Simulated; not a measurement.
Crystal: MnO2.

```
CELL_PARAMETERS angstrom
2.85496 0.00000 0.00000
-1.42748 2.47246 0.00000
0.00000 0.00000 10.22174
ATOMIC_POSITIONS crystal
Mn 0.00000 0.00000 0.50000
Mn 0.00000 0.00000 0.00000
O 0.66667 0.33333 0.40686
O 0.66667 0.33333 0.09314
O 0.33333 0.66667 0.59314
O 0.33333 0.66667 0.90686
```

Measurements of this composition are mostly on another form, of space group No. 136.

Base run:

| Item | Value |
| --- | --- |
| Program | unnamed code |
| Functional | PBEsol |
| Potentials or basis | built-in PAW |
| Cutoff | 420 eV (not typed: the program's choice for these potentials) |
| k mesh | 9 × 9 × 3 |
| Occupations | fermi-dirac, width 0.05 eV |
| Spin | collinear spin, ferromagnetic start |
| Starting moments | [2.0, 2.0, 0.0, 0.0, 0.0, 0.0] μB |
| Fixed moment | 4 μB |

Its results: pressure -6.9 GPa; site moments Mn +1.70; O +0.01 μB; largest force 0.540 eV/Å.

**Question.** After a change of settings the same cell gave: pressure 45.9 GPa; site moments Mn +3.46; O +0.83 μB; largest force 2.633 eV/Å. Which change was it?
A. fixed moment from 4 μB to 6 μB; moments at the start from [2.0, 2.0, 0.0, 0.0, 0.0, 0.0] to [3.0, 3.0, 0.0, 0.0, 0.0, 0.0]
B. fixed moment from 4 μB to 8 μB; moments at the start from [2.0, 2.0, 0.0, 0.0, 0.0, 0.0] to [4.0, 4.0, 0.0, 0.0, 0.0, 0.0]
C. fixed moment from 4 μB to 16 μB; moments at the start from [2.0, 2.0, 0.0, 0.0, 0.0, 0.0] to [8.0, 8.0, 0.0, 0.0, 0.0, 0.0]
D. fixed moment from 4 μB to 12 μB; moments at the start from [2.0, 2.0, 0.0, 0.0, 0.0, 0.0] to [6.0, 6.0, 0.0, 0.0, 0.0, 0.0]

**Answer.** D.

Caveats: the total moment is fixed, so each spin has its own Fermi level; only a ferromagnetic start was run, and an antiferromagnetic order may lie lower in energy; the PAW data sets come from PBE, with cores solved anew for the run's functional, which leaves a small shift of forces and pressure; the thresholds are loose for stress; the pressure on the cell as given is tens of GPa (some runs); forces of over 1 eV/Å show positions far from the minimum, so gaps and moduli don't describe the material at rest (some runs).

Time and hardware: 7 timed runs behind this (PBEsol single point; inputs of 6 atoms) took 1.5 to 2.4 s of wall time each (median 2 s), on 2 threads of AMD EPYC 9R45 (Zen 5). Launch command: `dft run input.yaml --threads 2 --pin off --max-ram 5632MiB --backend cpu --events-out ev --progress --plain --runs-dir out`. The hosts were shared, so the times are rough. The program was a development build.
